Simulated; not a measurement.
HfOs: levels along high-symmetry lines

```xyz
2
Lattice="3.2435 0.0000 0.0000 0.0000 3.2435 0.0000 0.0000 0.0000 3.2435" Properties=species:S:1:pos:R:3 pbc="T T T"
Hf    0.0000    0.0000    0.0000
Os    1.6217    1.6217    1.6217
```

Atoms are numbered in the order listed.

Conventional cell: a = 3.243 Å, b = 3.243 Å, c = 3.243 Å, α = 90.00°, β = 90.00°, γ = 90.00°. Hf (atom 1) has 8 Os at 2.81 Å as nearest neighbours. Around Os (atom 2) lie 8 Hf at 2.81 Å.

The cell is the one relaxed in the Materials Project (mp-11452), not relaxed further here; entries there can be hypothetical.

No spin–orbit coupling, which matters for the heavy atoms here.

All numbers below come from DFT, PBE, all-electron LAPW, scalar-relativistic.

Numerical set-up: a Γ-centred 10×10×10 k mesh, Fermi–Dirac smearing of 0.08 eV, basis error target 0.25 meV/atom, no spin polarisation.

Points in fractions of the reciprocal vectors of this cell: Γ (0, 0, 0), X (0, 0.5, 0), M (0.5, 0.5, 0), R (0.5, 0.5, 0.5). The path joins them by straight lines in the order Γ–X–M–Γ–R–X–R–M; legs that retrace an earlier one aren't tabulated. Energies are in eV from the Fermi level.

(1) Is there a gap?

(2) List the levels between -8 and 6 eV at the symmetry points.

Results:

(1) none: bands cross the Fermi level, a metal.

(2) 
Γ: -5.34 (×2), -1.63 (×3), 2.46 (×2), 5.99 (×3)
X: -5.10, -4.52, -3.56, -1.80 (×2), -0.99, -0.70, 1.02, 1.30 (×2), 4.05
M: -5.92, -5.62, -3.40 (×2), 0.48, 0.64, 0.78 (×2), 3.23
R: -3.25 (×3), -2.09 (×3), 0.58 (×2), 4.21

Timing: the run behind this (2 atoms in its input) took 55 s on one thread (processor not recorded). The command was `dft run input.yaml --threads 1 --pin off --max-ram 2048MiB --backend cpu --events-out ev --progress --plain --runs-dir out`. The program was a development build.
